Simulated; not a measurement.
A (100) slab of ScAl (Pm-3m (No. 221)), 9 planes, outer planes Sc (top) and Sc (bottom), with 9 atoms (Sc5Al4) in a surface cell of A = 11.185 Å², as cut from the bulk:

```
CELL_PARAMETERS angstrom
3.34440 0.00000 0.00000
0.00000 3.34440 0.00000
0.00000 0.00000 28.37762
ATOMIC_POSITIONS crystal
Sc 0.50000 0.50000 0.26429
Al 0.00000 0.00000 0.32322
Sc 0.50000 0.50000 0.38215
Al 0.00000 0.00000 0.44107
Sc 0.50000 0.50000 0.50000
Al 0.00000 0.00000 0.55893
Sc 0.50000 0.50000 0.61785
Al 0.00000 0.00000 0.67678
Sc 0.50000 0.50000 0.73571
```

Method: DFT PBEsol, scalar-relativistic, plane waves, PAW. Plane waves to 420 eV, a k mesh through Γ of 10×10×1 on the computed 9-atom cell and Gaussian smearing (0.10 eV); no spin polarisation. The cell repeats along c with a dipole correction in the vacuum.

The relaxed slab holds 4 formula units of ScAl and 1 further Sc. Against those formula units in the bulk and the further Sc in its standard state it lies 1.930 eV higher. The formation energy of ScAl from the standard states is -0.931 eV a formula unit (uncorrected, no zero-point or thermal terms).

(1) Over what range can the chemical potential of Sc vary, and what is the surface energy at both ends?

(2) How does its energy depend on growth conditions?

## Answers

(1) In contact with the bulk, μ(Sc) + μ(Al) is fixed. With Δμ counted from the standard states, Δμ(Sc) ≤ 0 keeps elemental Sc from forming, and Δμ(Al) ≤ 0 requires Δμ(Sc) ≥ ΔH = -0.931 eV. Other compounds of Sc and Al can narrow this range. Then γ, the mean of both faces, = [1.930 eV − 1.00·Δμ(Sc)]/(2A). At the Sc-rich end (Δμ = 0): 1.930/(2 × 11.185) × 16.02 = 1.38 J/m². At the Sc-poor end: (1.930 + 0.931)/(2 × 11.185) × 16.02 = 2.05 J/m².

(2) It carries an excess of Sc, so its energy falls by 0.72 J/m² for each eV that μ(Sc) rises: Sc-rich conditions lower it; whether it appears depends on the other terminations.

The Sc-terminated face costs energy throughout the allowed range, from 1.38 J/m² at the Sc-rich end to 2.05 J/m² at the Sc-poor end. The spread is the compound's formation energy shared between two faces that together hold one surplus Sc atom. It therefore reflects the strength of Sc–Al bonding in the bulk, not a change in the surface itself. Along (100) the CsCl-type structure alternates pure Sc and pure Al planes, so an ideal cut leaves each outer Sc atom with only half of its nearest Al neighbours. This removes part of the Sc d–Al p hybridisation and the associated charge transfer towards the more electronegative Al, which probably accounts for much of the surface cost. Although the planes differ in composition, metallic screening prevents the diverging electrostatic energy known from polar ionic surfaces, so the excess Sc needs no compensating charge. The single-atom surface cell leaves open whether ordered Sc vacancies or a reconstruction with a larger period would lower the energy, particularly under Sc-poor conditions.

Cost: 6 of the runs behind this needed 0.42 s to 2.2 min of wall time each (median 8.2 s), on 1 to 4 threads of AMD EPYC 7R43 (Zen 3) or Arm Neoverse V2 (where recorded). Among them: PBEsol cell relaxation (2 atoms), 5.8 s on 2 threads; PBEsol single point (2 runs, 2 to 9 atoms), 1.6 to 30 s each on one thread; PBEsol relaxation (9 atoms), 2.2 min on one thread. Launch command of the longest: `dft run input.yaml --threads 1 --pin off --max-ram 2560MiB --backend cpu --events-out ev --progress --plain --runs-dir out`. Each time covers all that its run computed. Some hosts were shared, and the program was a development build.
